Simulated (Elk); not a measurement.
SmP (Fm-3m): Kerr rotation and ellipticity

```
Sm P
1.0
     0.00000    2.88000    2.88000
     2.88000    0.00000    2.88000
     2.88000    2.88000    0.00000
Sm P
1 1
Direct
  0.00000 0.00000 0.00000
  0.50000 0.50000 0.50000
```

The geometry is a structure as deposited in COD, held fixed and not relaxed.

Functional, mesh and filling: PBE, 8×8×8 k mesh, Fermi–Dirac smearing of 0.03 eV. Elk is version 11.2.3 with local patches, all-electron APW+lo. Site moments are integrated in spheres about the atoms. Seed fields start moments on Sm1↑, P2↓.

Spin–orbit coupling is on, with moments along z. The ground state is converged again, to looser thresholds, on a 11×11×11 mesh, where the moments are read and the optical conductivity of independent particles is summed with a Lorentzian width of 0.3 eV and a Drude term of the same width. θ + iε = −σxy/(σxx √(1 + 4πiσxx/ω)) for light along z, polarised along x, and the spin magnetisation along +z, which has the majority spins' angular momentum along −z.

Site moments (μB): Sm1 5.27, P2 -0.20. Cell moment 5.07 μB. Orbital moments in the spheres (μB, signed like the spin moments): Sm1 -1.497, P2 +0.003.

Task: Where is the Kerr rotation largest under 7 eV, and what does the spectrum look like?

Result: -0.86° at 3.6 eV.
| ħω (eV) | rotation θ (°) | ellipticity ε (°) | Re σxx (10¹⁵ s⁻¹) | ω Im σxy (10³⁰ s⁻²) |
| --- | --- | --- | --- | --- |
| 0.30 | -0.017 | -0.123 | 4.13 | +0.016 |
| 0.60 | +0.212 | -0.267 | 2.97 | -0.067 |
| 0.90 | +0.460 | -0.040 | 2.44 | -0.139 |
| 1.20 | +0.379 | +0.191 | 2.34 | -0.134 |
| 1.50 | +0.303 | +0.250 | 2.17 | -0.118 |
| 1.80 | +0.250 | +0.244 | 2.02 | -0.102 |
| 2.10 | +0.405 | +0.351 | 2.07 | -0.175 |
| 2.39 | +0.272 | +0.677 | 2.11 | -0.264 |
| 2.69 | -0.093 | +0.896 | 2.12 | -0.312 |
| 2.99 | -0.477 | +0.743 | 2.20 | -0.281 |
| 3.29 | -0.691 | +0.539 | 2.44 | -0.252 |
| 3.59 | -0.857 | +0.178 | 2.72 | -0.039 |
| 3.89 | -0.711 | -0.086 | 3.07 | +0.193 |
| 4.19 | -0.660 | -0.288 | 3.34 | +0.462 |
| 4.49 | -0.403 | -0.494 | 3.57 | +0.699 |
| 4.79 | -0.095 | -0.535 | 3.80 | +0.728 |
| 5.09 | +0.139 | -0.206 | 4.25 | +0.239 |
| 5.39 | +0.027 | -0.031 | 4.61 | +0.027 |
| 5.69 | -0.128 | +0.001 | 4.74 | +0.128 |
| 5.99 | -0.105 | -0.090 | 4.95 | +0.279 |
| 6.29 | -0.105 | -0.005 | 5.42 | +0.173 |
| 6.59 | -0.231 | +0.007 | 5.67 | +0.448 |
| 6.88 | -0.342 | -0.182 | 5.68 | +1.074 |

Elk makes no search for lower states. An unnamed-code run of the same cell ends with similar spin moments, but no second code checked the orbital moments or the optical spectrum, which moves with the basis, the empty states and the mesh. Without U a semilocal functional puts the f levels too near the Fermi level, which can change moments and the order of magnetic states; site and cell moments are spin moments. With open f shells a run can end in a state that isn't the lowest. Elk adds the coupling by second variation, which makes splittings of heavy p states low. The state reached may lie above the lowest one, so it isn't offered as the ground state. The magnetic state is the one that this cell and start allow. It needn't be the compound's measured order, which may need a larger cell or be absent.

The Elk run behind this (2 atoms in its input) needed 3.5 min of wall time on 2 threads of Intel Xeon Platinum 8488C (Sapphire Rapids). Launch command: `OMP_NUM_THREADS=2 elk`. The host was shared with other jobs.
